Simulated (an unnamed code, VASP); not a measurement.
**One calculation of GaSb, two programs**

```
CELL_PARAMETERS angstrom
4.32052 0.00000 0.00000
-2.16026 3.74168 0.00000
0.00000 0.00000 7.13297
ATOMIC_POSITIONS crystal
Ga 0.66667 0.33333 0.50068
Ga 0.33333 0.66667 0.00068
Sb 0.66667 0.33333 0.87422
Sb 0.33333 0.66667 0.37422
```

Measurements of this composition are mostly on another form, of space group No. 216.

Alike in both runs: task single point; functional LDA; k mesh 6 × 6 × 4; occupations gaussian, width 0.1 eV; no spin polarisation.

|  | VASP | unnamed code |
| --- | --- | --- |
| version | VASP 6.6.1 | unnamed code |
| potentials or method | VASP PAW LDA potentials, release 64 (Ga_d, Sb) | scalar-relativistic, plane waves, PAW |
| plane-wave cutoff (eV) | 520 | 420 |
| valence electrons in the cell | 36 | 56 |

```csv
,VASP,unnamed code,unnamed code less VASP
gap on the k mesh at the Fermi level (eV),none,none,-
pressure (GPa),-1.9,-2.0,-0.16
largest component of the traceless stress (GPa),0.18,0.18,+0.008
rms of the force components (eV/Å),0.006,0.007,+0.0003
```

Atom by atom the forces differ by 0.000 eV/Å (rms over components). A gap of «none» marks a metal or a gap that the smearing closes. The two sets of potentials don't hold the same shells in valence.

Caveats: this crystal is a semiconductor, whose small gap the functional closes, so the metal is an error of the method. Spin-orbit coupling is left out, which matters for the levels of Sb.
